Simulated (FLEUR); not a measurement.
# NaTiO2 (R-3m) in FLEUR: a series of runs

One crystal, NaTiO2, is run at these levels: PBEsol; tasks: equation of state, band structure.

All numbers are computed with FLEUR MaX-R8.1 (later development tree); they aren't measurements. Logs are shortened: lines on timing, memory, paths and dates and some standing lists are left out, and cuts for length are marked.

## (1) The crystal as given

Symmetry: R-3m, No. 166, trigonal system. Conventional cell: a = 3.013 Å, b = 3.013 Å, c = 16.197 Å, α = 90.00°, β = 90.00°, γ = 120.00°. Ti (site symmetry -3m) is surrounded by 6 O at 2.07 Å. Na (site symmetry -3m) is surrounded by 6 O at 2.35 Å. O (site symmetry 3m) has 3 Ti at 2.07 Å and 3 Na at 2.35 Å as nearest neighbours.

The cell comes from a database or a generator and needn't be the stable form of this composition.

## (2) Equation of state, PBEsol, 9.98 Å³/atom (volume scaled by 0.94)

inp.xml

```xml
<?xml version="1.0" encoding="UTF-8" standalone="no"?>
<fleurInput fleurInputVersion="0.39">
   <comment>
      NaTiO2                                                                                              
   </comment>
   <calculationSetup>
      <cutoffs Kmax="4.92" Gmax="15.3" GmaxXC="15.3" numbands="0"/>
      <scfLoop itmax="60" minDistance="0.00001" maxIterBroyd="15" imix="Anderson" alpha="0.05" precondParam="0.0" spinf="2.0" sdNocoIR="T"/>
      <coreElectrons ctail="T" frcor="F" kcrel="0" coretail_lmax="0"/>
      <xcFunctional name="PBEs" relativisticCorrections="F"/>
      <magnetism jspins="1"/>
      <soc l_soc="F" theta="0.0" phi="0.0" spav="F"/>
      <expertModes spex="0" secvar="F"/>
      <geometryOptimization l_f="F" forcealpha="1.0" forcemix="BFGS" epsdisp="0.0005" epsforce="0.0002"/>
      <ldaU l_linMix="F" mixParam="0.05" spinf="1.0"/>
   </calculationSetup>
   <cell>
      <bzIntegration valenceElectrons="33.0" mode="hist" fermiSmearingEnergy="0.00183747">
         <kPointListSelection listName="default-1"/>
         <!-- k-points included here -->
         <xi:include xmlns:xi="http://www.w3.org/2001/XInclude" href="kpts.xml"> </xi:include>
      </bzIntegration>
      <!-- symmetry operations included here -->
      <xi:include xmlns:xi="http://www.w3.org/2001/XInclude" href="sym.xml"> </xi:include>
      <bulkLattice scale="0.9795861087">
         <bravaisMatrix>
            <row-1>    2.8470452221639944     1.6437423253806391    10.2027173099788619</row-1>
            <row-2>   -2.8470452221639944     1.6437423253806391    10.2027173099788619</row-2>
            <row-3>    0.0000000000000000    -3.2874846507612783    10.2027173099788619</row-3>
         </bravaisMatrix>
      </bulkLattice>
   </cell>
[... 29 lines left out ...]
         <lo type="SCLO" l="2" n="3" eDeriv="2"/>
         <lo type="SCLO" l="3" n="4" eDeriv="2"/>
      </species>
      <species name="Oxygen (O)" element="O" atomicNumber="8">
         <mtSphere radius="1.52" gridPoints="519" logIncrement="0.02"/>
         <atomicCutoffs lmax="8" lnonsphr="8"/>
         <electronConfig flipSpins="F">
            <coreConfig>(1s1/2)</coreConfig>
            <valenceConfig>(2s1/2) (2p1/2) (2p3/2)</valenceConfig>
            <stateOccupation state="(2p1/2)" spinUp="0.666667" spinDown="0.666667"/>
            <stateOccupation state="(2p3/2)" spinUp="1.333333" spinDown="1.333333"/>
         </electronConfig>
         <energyParameters s="2" p="2" d="3" f="4"/>
         <lo type="SCLO" l="0" n="2" eDeriv="2"/>
         <lo type="SCLO" l="1" n="2" eDeriv="2"/>
         <lo type="SCLO" l="2" n="3" eDeriv="2"/>
      </species>
   </atomSpecies>
   <atomGroups>
      <atomGroup species="Titanium (Ti)">
         <relPos label="                   1">1.000/2.000 1.000/2.000 1.000/2.000</relPos>
         <force calculate="T" relaxXYZ="TTT"/>
      </atomGroup>
      <atomGroup species="Sodium (Na)">
         <relPos label="                   2">.0000000000 .0000000000 .0000000000</relPos>
         <force calculate="T" relaxXYZ="TTT"/>
      </atomGroup>
      <atomGroup species="Oxygen (O)">
         <relPos label="                   3">.2361963900 .2361963900 .2361963900</relPos>
         <relPos label="                   4">-.2361963900 -.2361963900 -.2361963900</relPos>
         <force calculate="T" relaxXYZ="TTT"/>
      </atomGroup>
   </atomGroups>
   <output dos="F" band="F" slice="F">
      <checks vchk="F" cdinf="F"/>
      <bandDOS minEnergy="-.5*Htr" maxEnergy="0.5*Htr" sigma="0.015" storeEVData="T"/>
      <vacuumDOS vacdos="F" integ="F" star="F" nstars="0" locx1="0.0" locy1="0.0" locx2="0.0" locy2="0.0" nstm="0" tworkf="0.0"/>
      <unfoldingBand unfoldBand="F" supercellX="1" supercellY="1" supercellZ="1"/>
      <plotting iplot="0" polar="F">
         <plot TwoD="T" vec1="  1.0  0.0  0.0" vec2="  0.0  1.0  0.0" vec3="  0.0  0.0  1.0" zero="  0.0  0.0  0.0" file="plot"/>
      </plotting>
      <chargeDensitySlicing numkpt="0" minEigenval="0.0" maxEigenval="0.0" nnne="0" pallst="F"/>
      <specialOutput eonly="F"/>
      <moessbauerParams electricFieldGradient="T" isomerShift="T" coreHyperfine="T" valenceHyperfine="T"/>
      <magneticCircularDichroism mcd="F" energyLo="-10.0" energyUp="0.0"/>
   </output>
  <!-- We include the file relax.xml here to enable relaxations (see documentation) -->
  <xi:include xmlns:xi="http://www.w3.org/2001/XInclude" href="relax.xml"> <xi:fallback/> </xi:include>
</fleurInput>
```

Potentials or basis: all-electron, FLAPW.

The run is started by

```
$ inpgen -f crystal.txt -profile fastHighL
$ # inp.xml edited to the form shown
$ fleur_MPI
```

Log:

```text
Welcome to FLEUR        (www.flapw.de)
      MaX-Release 8.1          (www.max-centre.eu)

 ========== k-point set info ==========
 Selected k-point list: default-1
 k-point list type: mesh
 10 x 10 x 10
 Number of k points: 116

 ------------Calculation Setup---------------------------
 Number of MPI-tasks      :            1
 Number of PE/node        :            1
 Number of OMP-threads    :            1
 Most efficient MPI parallelization for:
           1           2           4          29          58         116
 Additional eigenvalue parallelization possible
 Number of basis functions:          702
 Approximate size of matrices (H+S) per k-point:         0.007 GB
 --------------------------------------------------------
 Iteration:     1   Distance:      26.31193109 me/bohr^3
 Iteration:     2   Distance:      21.84879820 me/bohr^3
 Iteration:     3   Distance:       7.17196289 me/bohr^3
 Iteration:     4   Distance:       8.16992756 me/bohr^3
 Iteration:     5   Distance:       5.26666916 me/bohr^3
 Iteration:     6   Distance:       2.74526157 me/bohr^3
 Iteration:     7   Distance:       0.57829575 me/bohr^3
 Iteration:     8   Distance:       0.29193178 me/bohr^3
 Iteration:     9   Distance:       0.15301045 me/bohr^3
 Iteration:    10   Distance:       0.07678674 me/bohr^3
 Iteration:    11   Distance:       0.02586438 me/bohr^3
 Iteration:    12   Distance:       0.01137204 me/bohr^3
 Iteration:    13   Distance:       0.00877718 me/bohr^3
 Iteration:    14   Distance:       0.00091400 me/bohr^3
 Iteration:    15   Distance:       0.00135885 me/bohr^3
 Iteration:    16   Distance:       0.00111848 me/bohr^3
 Iteration:    17   Distance:       0.00039633 me/bohr^3
 Iteration:    18   Distance:       0.00019823 me/bohr^3
 Iteration:    19   Distance:       0.00004509 me/bohr^3
 Iteration:    20   Distance:       0.00002153 me/bohr^3
 Iteration:    21   Distance:       0.00001111 me/bohr^3
 Iteration:    22   Distance:       0.00000202 me/bohr^3

 ********************************************************************
 Run finished successfully
 Stop message:
   all done
 ********************************************************************
```

Wall time 7.5 min (1 thread of Arm Neoverse V2, shared host); peak memory 0.13 GiB.

Results:

```yaml
Free_energy: -31705.8809 eV
Band_gap_on_the_k_mesh: none (metal or under the smearing width)
Valence_electrons_inside_the_program's_atomic_spheres: Ti 9.53; Na 8.44; O 4.94 (radii Ti 1.99, Na 2.46, O 1.52 bohr)
```

Caveat: an odd number of electrons without spin polarisation forces a metal; a magnetic or distorted state may lie lower; semilocal functionals often make such compounds metallic where correlation or magnetic order opens a gap, which also shifts bond lengths.

## (3) Equation of state, PBEsol, 10.19 Å³/atom (volume scaled by 0.96)

Changes to inp.xml since step 2:

```diff
@@ -24,3 +24,3 @@
       <xi:include xmlns:xi="http://www.w3.org/2001/XInclude" href="sym.xml"> </xi:include>
-      <bulkLattice scale="0.9795861087">
+      <bulkLattice scale="0.9864848297">
          <bravaisMatrix>
```

Potentials or basis: all-electron, FLAPW.

The run is started by

```
$ inpgen -f crystal.txt -profile fastHighL
$ # inp.xml edited to the form shown
$ fleur_MPI
```

Run time: 7.2 min. Hardware: 1 thread of Arm Neoverse V2, shared host; peak memory 0.12 GiB.

The run converged. Its results:

- Free energy: -31705.9069 eV
- Band gap on the k mesh: none (metal or under the smearing width)
- Valence electrons inside the program's atomic spheres: Ti 9.51; Na 8.41; O 4.93 (radii Ti 1.99, Na 2.46, O 1.52 bohr)

Caveat: an odd number of electrons without spin polarisation forces a metal; a magnetic or distorted state may lie lower; semilocal functionals often make such compounds metallic where correlation or magnetic order opens a gap, which also shifts bond lengths.

## (4) Equation of state, PBEsol, 10.40 Å³/atom (volume scaled by 0.98)

Changes to inp.xml since step 3:

```diff
@@ -24,3 +24,3 @@
       <xi:include xmlns:xi="http://www.w3.org/2001/XInclude" href="sym.xml"> </xi:include>
-      <bulkLattice scale="0.9864848297">
+      <bulkLattice scale="0.9932883884">
          <bravaisMatrix>
```

The run is started by

```
$ inpgen -f crystal.txt -profile fastHighL
$ # inp.xml edited to the form shown
$ fleur_MPI
```

Wall time 7 min (1 thread of Arm Neoverse V2, shared host); peak memory 0.12 GiB.

Results (log left out):

| Property | Result |
| --- | --- |
| Free energy | -31705.9129 eV |
| Band gap on the k mesh | none (metal or under the smearing width) |
| Valence electrons inside the program's atomic spheres | Ti 9.49; Na 8.39; O 4.92 (radii Ti 1.99, Na 2.46, O 1.52 bohr) |

Caveat: an odd number of electrons without spin polarisation forces a metal; a magnetic or distorted state may lie lower; semilocal functionals often make such compounds metallic where correlation or magnetic order opens a gap, which also shifts bond lengths.

## (5) Equation of state, PBEsol, 10.61 Å³/atom

Changes to inp.xml since step 4:

```diff
@@ -24,3 +24,3 @@
       <xi:include xmlns:xi="http://www.w3.org/2001/XInclude" href="sym.xml"> </xi:include>
-      <bulkLattice scale="0.9932883884">
+      <bulkLattice scale="1.0000000000">
          <bravaisMatrix>
```

The run is started by

```
$ inpgen -f crystal.txt -profile fastHighL
$ # inp.xml edited to the form shown
$ fleur_MPI
```

Run time: 7.4 min. Hardware: 1 thread of Arm Neoverse V2, shared host; peak memory 0.11 GiB.

The run converged. Its results:

- Free energy: -31705.9005 eV
- Band gap on the k mesh: none (metal or under the smearing width)
- Valence electrons inside the program's atomic spheres: Ti 9.47; Na 8.37; O 4.91 (radii Ti 1.99, Na 2.46, O 1.52 bohr)

Caveat: an odd number of electrons without spin polarisation forces a metal; a magnetic or distorted state may lie lower; semilocal functionals often make such compounds metallic where correlation or magnetic order opens a gap, which also shifts bond lengths.

## (6) Equation of state, PBEsol, 10.83 Å³/atom (volume scaled by 1.02)

Changes to inp.xml since step 5:

```diff
@@ -24,3 +24,3 @@
       <xi:include xmlns:xi="http://www.w3.org/2001/XInclude" href="sym.xml"> </xi:include>
-      <bulkLattice scale="1.0000000000">
+      <bulkLattice scale="1.0066227096">
          <bravaisMatrix>
```

Potentials or basis: all-electron, FLAPW.

The run is started by

```
$ inpgen -f crystal.txt -profile fastHighL
$ # inp.xml edited to the form shown
$ fleur_MPI
```

It took 8.1 min on 1 thread of Arm Neoverse V2, shared host; peak memory 0.12 GiB.

It converged, with:

- Free energy: -31705.8721 eV
- Band gap on the k mesh: none (metal or under the smearing width)
- Valence electrons inside the program's atomic spheres: Ti 9.46; Na 8.35; O 4.90 (radii Ti 1.99, Na 2.46, O 1.52 bohr)

Caveat: an odd number of electrons without spin polarisation forces a metal; a magnetic or distorted state may lie lower; semilocal functionals often make such compounds metallic where correlation or magnetic order opens a gap, which also shifts bond lengths.

## (7) Equation of state, PBEsol, 11.04 Å³/atom (volume scaled by 1.04)

Changes to inp.xml since step 6:

```diff
@@ -24,3 +24,3 @@
       <xi:include xmlns:xi="http://www.w3.org/2001/XInclude" href="sym.xml"> </xi:include>
-      <bulkLattice scale="1.0066227096">
+      <bulkLattice scale="1.0131594038">
          <bravaisMatrix>
```

The run is started by

```
$ inpgen -f crystal.txt -profile fastHighL
$ # inp.xml edited to the form shown
$ fleur_MPI
```

Wall time 7.9 min (1 thread of Arm Neoverse V2, shared host); peak memory 0.13 GiB.

The run converged. Its results:

| Quantity | Value |
| --- | --- |
| Free energy | -31705.8290 eV |
| Band gap on the k mesh | none (metal or under the smearing width) |
| Valence electrons inside the program's atomic spheres | Ti 9.44; Na 8.33; O 4.89 (radii Ti 1.99, Na 2.46, O 1.52 bohr) |

Caveat: an odd number of electrons without spin polarisation forces a metal; a magnetic or distorted state may lie lower; semilocal functionals often make such compounds metallic where correlation or magnetic order opens a gap, which also shifts bond lengths.

## (8) Equation of state, PBEsol, 11.25 Å³/atom (volume scaled by 1.06)

Changes to inp.xml since step 7:

```diff
@@ -24,3 +24,3 @@
       <xi:include xmlns:xi="http://www.w3.org/2001/XInclude" href="sym.xml"> </xi:include>
-      <bulkLattice scale="1.0131594038">
+      <bulkLattice scale="1.0196128224">
          <bravaisMatrix>
```

The run is started by

```
$ inpgen -f crystal.txt -profile fastHighL
$ # inp.xml edited to the form shown
$ fleur_MPI
```

Wall time 9 min (1 thread of Arm Neoverse V2, shared host); peak memory 0.13 GiB.

Results (log left out):

| Quantity | Value |
| --- | --- |
| Free energy | -31705.7731 eV |
| Band gap on the k mesh | none (metal or under the smearing width) |
| Valence electrons inside the program's atomic spheres | Ti 9.42; Na 8.31; O 4.88 (radii Ti 1.99, Na 2.46, O 1.52 bohr) |

Caveat: an odd number of electrons without spin polarisation forces a metal; a magnetic or distorted state may lie lower; semilocal functionals often make such compounds metallic where correlation or magnetic order opens a gap, which also shifts bond lengths.

## (9) Equation of state, PBEsol

Potentials or basis: all-electron, FLAPW.

No new run: the results of the series are fitted here.

What came out:

| Quantity | Value |
| --- | --- |
| Equilibrium volume | 10.36 Å³/atom |
| Bulk modulus at fixed shape and positions | 170 GPa |
| Pressure derivative of the bulk modulus | 4.4 |

Energy against volume, from the lowest point:
```csv
volume (Å³/atom),energy (meV/atom)
9.976,8.00
10.188,1.50
10.401,0.00
10.613,3.08
10.825,10.18
11.038,20.97
11.250,34.95
```

Caveat: the cell was scaled at fixed shape and fractional positions, which overstates the stiffness of a crystal with free parameters, most of all of layers and chains.

(Continued in part 2 of 2.)
